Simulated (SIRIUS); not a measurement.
# CrB2 under changes of volume

One of the cells (7.817 Å³/atom); the others are scaled copies at fixed shape and fractional positions:

```
Cr B
1.0
     2.97000    0.00000    0.00000
    -1.48500    2.57210    0.00000
     0.00000    0.00000    3.07000
Cr B
1 2
Direct
  0.00000 0.00000 0.00000
  0.66667 0.33333 0.50000
  0.33333 0.66667 0.50000
```

- Program: SIRIUS 7.12.0
- Functional: PBEsol
- Potentials or basis: PseudoDojo 0.4.1 PBEsol standard (scalar relativistic)
- Cutoff: 1280 eV
- Density cutoff: 5121 eV
- k mesh: 10 × 10 × 9
- Occupations: fermi-dirac, width 0.05 eV
- Spin: collinear spin, ferromagnetic start
- Starting moments: [3.0, 0.0, 0.0] μB

| volume (Å³/atom) | energy over the lowest point (meV/atom) | pressure (GPa) | moment (μB per cell) |
| --- | --- | --- | --- |
| 7.348 | ? | ? | ? |
| 7.505 | 0.00 | 0.5 | 1.14 |
| 7.661 | 2.04 | -4.8 | 1.24 |
| 7.817 | 9.10 | -9.6 | 1.33 |
| 7.974 | 20.83 | -13.7 | 1.43 |
| 8.130 | 35.66 | -16.6 | 1.62 |
| 8.286 | 53.60 | -20.0 | 1.70 |

**Question.** What does the run at 7.348 Å³/atom give?

**Answer.** Energy over the lowest point 3.43 meV/atom; pressure 6.4 GPa; moment 1.02 μB per cell.

Worked out: A Birch-Murnaghan fit of order 3 (a polynomial in V^(-2/3)) to the other rows has its minimum at 7.53 Å³/atom with B0 = V·E''(V) = 298 GPa (rough, since the energies scatter) at fixed shape and positions, which overstates the stiffness. It gives 4.25 meV/atom at 7.348 Å³/atom, against the run's 3.43, and -dE/dV = 7.9 GPa, against 6.4. A parabola through the other rows of the moment, of slope 0.498 μB per Å³/atom there, extrapolates to 1.06 μB, against the run's 1.02.

Energies are extrapolated to zero smearing.

Caveats: a cell with one magnetic atom can't hold antiferromagnetic order, which such compounds often take.

Cost: 7 timed runs behind this (PBEsol single point; inputs of 3 atoms) needed 75 s to 1.7 min of wall time each (median 80 s), on 4 threads of Intel Xeon Platinum 8259CL (Skylake/Cascade Lake). The hosts were shared, so the times are rough.
